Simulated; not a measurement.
# Au2S: the band gap up the ladder of functionals

One table from this session's results is given with a row withheld; the runs are named, their logs left out.

The runs shown are made with an electronic-structure code. PAW datasets, plane waves. Calculated at 0 K for a non-magnetic cell.

## The structure to begin with

The cell was relaxed beforehand with r2SCAN.

Space group Pn-3m (No. 224), cubic; conventional cell a = 5.280 Å, 24.53 Å³ an atom. Near S stand 4 Au at 2.29 Å; near Au stand 2 S at 2.29 Å.

Coordinates:

```
S Au
1.0
     5.27983    0.00000    0.00000
     0.00000    5.27983    0.00000
     0.00000    0.00000    5.27983
S Au
2 4
Direct
  0.00000 0.00000 0.00000
  0.50000 0.50000 0.50000
  0.25000 0.25000 0.25000
  0.25000 0.75000 0.75000
  0.75000 0.75000 0.25000
  0.75000 0.25000 0.75000
```

The first run:

Contents of input.yaml:

```yaml
crystal:
  lattice:
    - [5.2798264612, 0.0, 0.0]
    - [0.0, 5.2798264612, 0.0]
    - [0.0, 0.0, 5.2798264612]
  atoms:
    - { symbol: S, position: [0.0, 0.0, 0.0] }
    - { symbol: S, position: [0.5, 0.5, 0.5] }
    - { symbol: Au, position: [0.25, 0.25, 0.25] }
    - { symbol: Au, position: [0.25, 0.75, 0.75] }
    - { symbol: Au, position: [0.75, 0.75, 0.25] }
    - { symbol: Au, position: [0.75, 0.25, 0.75] }
kpoints:
  mp_grid: { grid: [6, 6, 6] }
  band_path:
    path:
      - [[0.0, 0.0, 0.0], [-3.624414075222e-52, 0.5, -1.219700252898e-69], [0.5, 0.5, -3.647714481796e-35], [0.0, 0.0, 0.0], [0.5, 0.5, 0.5], [-3.624414075222e-52, 0.5, -1.219700252898e-69]]
      - [[0.5, 0.5, 0.5], [0.5, 0.5, -3.647714481796e-35]]
    npoints: 10
hamiltonian:
  xc: pbe
scf:
  occupations: { method: fermi_dirac, width: 0.02 }
  n_extra_bands: 5
output:
  forces: true
  stress: true
  eigenvalues: true
```

Launch:

```console
$ dft run input.yaml --threads 2 --pin off --max-ram 29491MiB --backend cpu --events-out ev --progress --plain --runs-dir out
```

Among the steps run: PBE bands along the symmetry lines; r2SCAN at the same geometry; HSE06 at the same geometry; Single point with PBE+SOC; Single point with PBE0; Single point with LDA; Single point with DDH-PBE0; Single point with r2SCANh.

One table of the session follows, with a row left open; its other results are not shown here.

| level | gap (eV) |
| --- | --- |
| PBE | 2.12 |
| r2SCAN | ? |
| HSE06 | 2.90 |
| PBE+SOC | 1.69 |
| PBE0 | 3.53 |
| LDA | 2.01 |
| DDH-PBE0 | 2.88 |
| r2SCANh | 2.96 |

Estimate the missing values for r2SCAN.

**Answer.** gap (eV): 2.44. In the column «gap (eV)» it lies between PBE (2.12) and DDH-PBE0 (2.88).

Meshes: PBE 6×6×6, r2SCAN 6×6×6, HSE06 4×4×4, PBE+SOC 6×6×6, PBE0 4×4×4, LDA 6×6×6, DDH-PBE0 4×4×4, r2SCANh 4×4×4

What this shows: PBE+SOC gives the least gap, 1.69 eV, and PBE0 the largest, 3.53 eV. PBE reaches 73 % of the HSE06 value, and r2SCAN 84 %. PBE0 lies 0.64 eV above HSE06, which differs from it by screening the long-range exchange.

Limits of these values: Warnings in the runs' records: stress exchange threshold loose, stress scf threshold loose.

Cost: 8 timed runs behind this (inputs of 6 atoms) took 4.6 to 50 s of wall time each (median 23 s), on 2 threads of AMD EPYC 7R13 (Zen 3), plus one NVIDIA H100 GPU for 5 of the runs. For example: LDA single point, 4.6 s on 2 threads; PBE band structure, 7.7 s on 2 threads; r2SCAN single point, 9.6 s on 2 threads; PBE0 single point, 36 s on one NVIDIA H100 GPU, with 2 threads; HSE06 single point, 40 s on one NVIDIA H100 GPU, with 2 threads; r2SCANh single point, 50 s on one NVIDIA H100 GPU, with 2 threads. The times give a sense of scale, and aren't a controlled comparison. The hosts were shared, and the program was a development build.
